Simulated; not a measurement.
## Relaxing AlP

Theory: DFT PBE, scalar-relativistic, plane waves, PAW. Run with 420 eV cutoff, 8×8×6 k-mesh, Gaussian smearing of 0.02 eV, no spin polarisation.

What was changed: uniaxial strain along a, with b, c and atoms relaxed: -2.0 %.

Command:

```bash
dft run input.yaml --threads 1 --pin off --max-ram 2560MiB --backend cpu --events-out ev --progress --plain --runs-dir out
```

Input:

```yaml
crystal:
  lattice:
    - [2.6985965469, 2.6985965469, 0.0]
    - [-2.7674382956, 2.7674382956, 0.0]
    - [0.0, 0.0, 5.5348765912]
  atoms:
    - { symbol: Al, position: [0.0, 0.0, -0.0007662231] }
    - { symbol: Al, position: [0.5, 0.5, 0.4992337769] }
    - { symbol: P, position: [0.5, 0.0, 0.2507662231] }
    - { symbol: P, position: [0.0, 0.5, 0.7507662231] }
basis:
  ecutwfc: 420
kpoints:
  mp_grid: { grid: [8, 8, 6] }
hamiltonian:
  xc: pbe
scf:
  occupations: { method: gaussian, width: 0.02 }
output:
  forces: true
  stress: true
  eigenvalues: true
relax:
  adjacent_minimum: "off"
  f_tol: 0.008
  max_steps: 40
  cell: { stress_tol: 0.015, fix: [a, angles] }
```

F is the free energy. Steps run on the plane waves of an earlier cell, but the last one, and at times one on the way, on a freshly chosen basis, so a repeated geometry can differ a little in energy. The held parts of the cell keep their stress, so P needn't end at zero.

Steps:

```csv
step,F − F(1) (eV),largest force component (eV/Å),V (Å³/atom),P (GPa)
1,0.0000,0.118,20.668,0.90
2,-0.0018,0.054,20.672,0.86
3,-0.0022,0.001,20.667,0.87
4,-0.0022,0.001,20.667,0.87
```

Relaxed structure:

```xyz
4
Lattice="2.6986 2.6986 0.0000 -2.7556 2.7556 0.0000 0.0000 0.0000 5.5584" Properties=species:S:1:pos:R:3 pbc="T T T"
Al    0.0000    0.0000   -0.0084
Al   -0.0285    2.7271    2.7708
P     1.3493    1.3493    1.3980
P    -1.3778    1.3778    4.1772
```

It takes space group Imm2 (No. 44, orthorhombic). The conventional cell has a = 3.816 Å, b = 3.897 Å, c = 5.558 Å, α = 90.00°, β = 90.00°, γ = 90.00°. Around Al (site symmetry mm2) lie 4 P at 2.37 to 2.38 Å. P (site symmetry mm2) has 4 Al at 2.37 to 2.38 Å as nearest neighbours.

The run converged. Time: 41 s on 1 thread of AMD EPYC 7R43 64-Core Processor (Zen 3), on a shared host, peak memory 0.47 GiB.